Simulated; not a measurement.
The system is Ta2O5.

```xyz
7
Lattice="3.8414 0.0000 0.0000 0.0000 3.8627 0.0000 -1.8189 0.0000 6.5290" Properties=species:S:1:pos:R:3 pbc="T T T"
Ta    0.9667    0.0000    1.3625
Ta    1.0558    0.0000    5.1665
O     1.0112    0.0000    3.2645
O     2.8771    0.0000    0.8447
O    -0.8547    0.0000    5.6843
O     0.9311    1.9314    1.3167
O     1.0914    1.9314    5.2123
```

The cell comes from a database or a generator and needn't be the stable form of this composition.

Base run:

- Program: an electronic-structure code
- Functional: PBE
- Potentials or basis: built-in PAW
- Cutoff: 420 eV (not typed: the program's choice for these potentials)
- k mesh: 5 × 5 × 3
- Occupations: fermi-dirac, width 0.05 eV
- Spin: no spin polarisation
- Hubbard terms: Ta d U = 8 eV

Its results: band gap on the k mesh 3.55 eV, indirect (least direct gap 4.09 eV); pressure 8.5 GPa; largest force 0.198 eV/Å.

Problem. The run is repeated on the same cell with these changes: hubbard terms from Ta d U = 8 eV to Ta d U = 4 eV. What comes out?

Solution. Band gap on the k mesh 2.88 eV, indirect (least direct gap 3.41 eV); pressure 6.1 GPa; largest force 0.067 eV/Å.

Caveats: odd divisions of the mesh miss points on the zone boundary, where band edges often lie, so the gap on the mesh can be too wide; spin-orbit coupling is left out, which moves the levels of the heavy elements; the density of states is complete only up to the lowest level of the last band computed.

A k mesh can miss the band edges.

Timing: two timed runs behind this (inputs of 7 atoms) took 5.9 s of wall time each, on 4 threads of Arm Neoverse V1. Launch command: `dft run input.yaml --threads 4 --pin off --max-ram 11264MiB --backend cpu --events-out ev --progress --plain --runs-dir out`. The hosts were shared, and the program was a development build.
